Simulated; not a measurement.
Method: DFT PBE, scalar-relativistic, plane waves, PAW. Settings: cutoff 420 eV, Γ-centred meshes spaced at most about 0.3 Å⁻¹ (2π included), Gaussian smearing. No spin polarisation.

Temperature and zero-point effects are left out.

Two relaxed structures of AlGaAs2:

A.

Space group R3m:H (No. 160). a = 4.057 Å, b = 4.057 Å, c = 19.865 Å, α = 90.00°, β = 90.00°, γ = 120.00°
```tsv
atom	site	symmetry	x	y	z
Al	3a	3m	0.6667	0.3333	0.3331
Ga	3a	3m	0.3333	0.6667	0.1668
As	3a	3m	0.0000	0.0000	0.1247
As	3a	3m	0.3333	0.6667	0.2921
```

B.

Space group I-42d (No. 122). a = 5.737 Å, b = 5.737 Å, c = 11.476 Å, α = 90.00°, β = 90.00°, γ = 90.00°
```tsv
atom	site	symmetry	x	y	z
Al	4b	-4..	0.5000	0.5000	0.0000
Ga	4a	-4..	0.0000	0.0000	0.0000
As	8d	.2.	0.2513	0.2500	0.1250
```

Problem. Which is lower in energy, and by how much?

Solution. They are level within the accuracy (1 meV/atom apart, with A the lower in these runs). A has Al and Ga ordered on zinc blende sites, space group R3m (No. 160), 23.6 Å³/atom and a gap of 0.68 eV on its mesh; B has the chalcopyrite type, space group I-42d (No. 122), 23.6 Å³/atom and a gap of 0.99 eV. In A, around Al lie 4 As at 2.48 Å; Ga is surrounded by 4 As at 2.49 Å; around As on its first site lie 1 Al at 2.48 Å and 3 Ga at 2.49 Å; 1 more site not described. In B, Al is surrounded by 4 As at 2.48 Å; Ga has 4 As at 2.49 Å; As has 2 Al at 2.48 Å and 2 Ga at 2.49 Å. Origin: A, reached from a Materials Project cell; B, invented.

Kohn–Sham gaps at this level usually fall short of measured ones. Cells relaxed within their symmetry can be saddle points.
